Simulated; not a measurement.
# MgSb₂O₆: Sb-121 nuclear quadrupole resonance

Cell: a computed structure from the Materials Project (it need not be an observed phase), atoms as given.

```cif
data_MgSb2O6
_symmetry_space_group_name_H-M 'P4_2/mnm'
_symmetry_Int_Tables_number 136
_cell_length_a 4.6624
_cell_length_b 4.6624
_cell_length_c 9.2637
_cell_angle_alpha 90.000
_cell_angle_beta 90.000
_cell_angle_gamma 90.000
loop_
_atom_site_label
_atom_site_type_symbol
_atom_site_symmetry_multiplicity
_atom_site_Wyckoff_symbol
_atom_site_fract_x
_atom_site_fract_y
_atom_site_fract_z
Mg Mg 2 a 0.0000 0.0000 0.0000
Sb Sb 4 e 0.5000 0.5000 0.8323
O7 O 8 j 0.6984 0.6984 0.6719
O13 O 4 f 0.3099 0.3099 0.0000
```

One atom of each set is listed.

The numbers come from a DFT calculation (r2SCAN, plane waves and PAW, scalar-relativistic, 500 eV cutoff, Γ-centred 5×5×3 k-points, Fermi–Dirac smearing 0.02 eV).

Sb-121: I = 5/2, Q = -543.0 mb (year-2017 value). Static lattice, zero field.

(1) The simulated lines lie at 9.16, 16.9 MHz. What are |C_Q|, η and |V_zz| at Sb?

## Answers

(1) For I = 5/2 and η = 0 the lines are 3|C_Q|/20 and twice that; η pulls their ratio below 2. Here |C_Q| = 57.0 MHz, η = 0.26 and |V_zz| = 4.34 × 10²¹ V/m². The calculation gives V_zz negative; the lines don't show the sign. The site has 6 O at 1.98–2.00 Å, 1 Sb at 3.11 Å; also 1 Mg at 3.08 Å.

Without spin–orbit coupling (the program notes it for Sb) the gradients can shift by some per cent, and by up to a factor of two, as the program warns. With these PAW files V_zz is typically within 2 to 3 % of all-electron values, but misses above 10 % occur on Sb.

Time and hardware: the run behind this (18 atoms in its input) took 80 s (wall time) on one thread of Arm Neoverse N1. Command: `dft run input.yaml --threads 1 --pin off --max-ram 2560MiB --backend cpu --events-out ev --progress --plain --runs-dir out`. The host was shared with other jobs. The program was a development build.
